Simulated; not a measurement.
## TiH8N2F6: do the settings matter for the field gradients?

Cell: a COD entry, its atoms then relaxed with PBE in this cell.

Space group P-3m1 (No. 164); a = 5.9200, c = 4.7020 Å, γ = 120.00°.

| site | Wyckoff | site symmetry | x | y | z |
| --- | --- | --- | --- | --- | --- |
| Ti | 1a | -3m. | 0.0000 | 0.0000 | 0.0000 |
| H2 | 2d | 3m. | 0.6667 | 0.3333 | 0.9106 |
| H4 | 6i | .m. | 0.7610 | 0.5220 | 0.6163 |
| N | 2d | 3m. | 0.6667 | 0.3333 | 0.6919 |
| F | 6i | .m. | 0.3030 | 0.1515 | 0.2276 |

One atom of each set is listed.

Reference run. Method: Kohn–Sham DFT, PBE, plane waves and PAW, scalar-relativistic, 420 eV cutoff, Γ-centred 4×4×5 k-points, Fermi–Dirac smearing 0.02 eV.

Task: The input is changed as follows: `hamiltonian.hubbard`: not typed → {sites: [{species: Ti, l: d, u_eff: 8.0}], double_counting: fll}; `hamiltonian.dispersion`: not typed → d3bj. What happens to V_zz (10²¹ V/m²) and η?

Result: 

```
site  V_zz reference  η reference  V_zz changed  η changed
  Ti            0.58         0.00          0.63       0.00
  H2            3.12         0.00          3.11       0.00
  H4            3.01         0.01          3.01       0.01
   N            0.40         0.00          0.40       0.00
   F            4.53         0.08          6.46       0.07
```

The largest change of V_zz is on F, from 4.53 to 6.46. In per cent, |V_zz| changes by +9 on Ti, 0 on H, +43 on F (all sites that start above 0.5). The dispersion term itself leaves the density as it is. At these positions, which the reference run relaxed to, the changed run has forces up to 0.4 eV/Å, so its atoms aren't at their own equilibrium.

On the reference run: The lattice is static: at room temperature ammonium may turn and average the couplings of its hydrogen.

Run times: of two timed runs behind this (inputs of 17 atoms), the shorter took 13 s of wall time and the longer 29 s, on one thread of Arm Neoverse V2. Launch command: `dft run input.yaml --threads 1 --pin off --max-ram 2560MiB --backend cpu --events-out ev --progress --plain --runs-dir out`. The hosts were shared with other jobs. The program was a development build.
